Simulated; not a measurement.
CdO, DFT, PBEsol, PAW with the program's default frozen-core files, scalar-relativistic, run on 1 thread of Arm Neoverse V2 on a shared host.

The geometry is COD entry 9006671, unchecked; take it as a test cell. The listed cell was then made from it by scaling, straining or moving an atom.

Command: `dft run input.yaml --threads 1 --pin off --max-ram 3072MiB --backend cpu --events-out ev --progress --plain --runs-dir out`

```yaml
crystal:
  lattice:
    - [0.0, 2.395113, 2.34815]
    - [2.395113, 0.0, 2.34815]
    - [2.395113, 2.395113, 0.0]
  atoms:
    - { symbol: Cd, position: [0.0, 0.0, 0.0] }
    - { symbol: O, position: [0.5, 0.5, 0.5] }
kpoints:
  mp_grid: { grid: [11, 11, 11] }
scf:
  occupations: { method: fermi_dirac, width: 0.02 }
hamiltonian:
  xc: pbesol
  pseudopotentials: { kind: paw }
output:
  forces: true
  stress: true
  eigenvalues: true
  efg: { contact_densities: true }
  write_density: true
  write_potential: true
  elf: true
  volumetric_format: npy
```

How large is the problem that the program sets up?

126 irreducible k-points, 535 plane waves at Γ, 17 bands.

Estimate the wall time and the peak memory.

4.5 s of wall time for 6 SCF iterations, with a peak of 0.36 GiB. Times on shared machines scatter by tens of per cent.

And the same cell and mesh by all-electron PAW (datasets made for this crystal), asked for forces, stress, eigenvalues, efg, on the same hardware?

12 s, peak memory 0.55 GiB.
